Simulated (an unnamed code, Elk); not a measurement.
I: Kohn–Sham core eigenvalues

```
I
1.0
    -1.61746    1.61746    4.26481
     1.61746   -1.61746    4.26481
     1.61746    1.61746   -4.26481
I
1
Direct
  0.00000 0.00000 0.00000
```

Structure from Materials Project entry mp-601148 (possibly hypothetical), not relaxed further.

Method: Elk 11.2.3 with local patches, DFT, PBE, all-electron APW+lo, Dirac cores, scalar-relativistic bands.

Settings: a Γ-centred 14×14×14 k mesh, Fermi–Dirac smearing of 0.0272 eV, R·Kmax = 8 on the mean sphere radius, lmax = 10, no spin polarisation; the unnamed code's LAPW agrees with Elk's plain run of this crystal in finding no gap (where the two part, Elk's levels and gaps are left out).

Levels are Kohn–Sham eigenvalues in eV below the Fermi level. Cores are solved by the Dirac equation on point nuclei, without Breit or QED terms; the bands are scalar-relativistic. These are initial-state values: measured binding energies are usually larger (except deep s levels of the heaviest atoms), while splittings and shifts carry over better.

I (sphere radius 2.60 bohr, 50.79 e inside): 1s 32956.2, 2s 5086.0, 2p1/2 4771.5, 2p3/2 4472.7, 3s 1022.61, 3p1/2 892.60, 3p3/2 836.37, 3d3/2 607.42, 3d5/2 595.59, 4s 175.43, 4p1/2 130.07, 4p3/2 119.12

Task: What are the spin–orbit splittings of the core shells of I?

Result: 2p 298.8 eV, 3p 56.2 eV, 3d 11.8 eV, 4p 10.9 eV.

Wall time of the runs: unnamed code, 36 s on one thread of Arm Neoverse V2. The unnamed code was a development build.
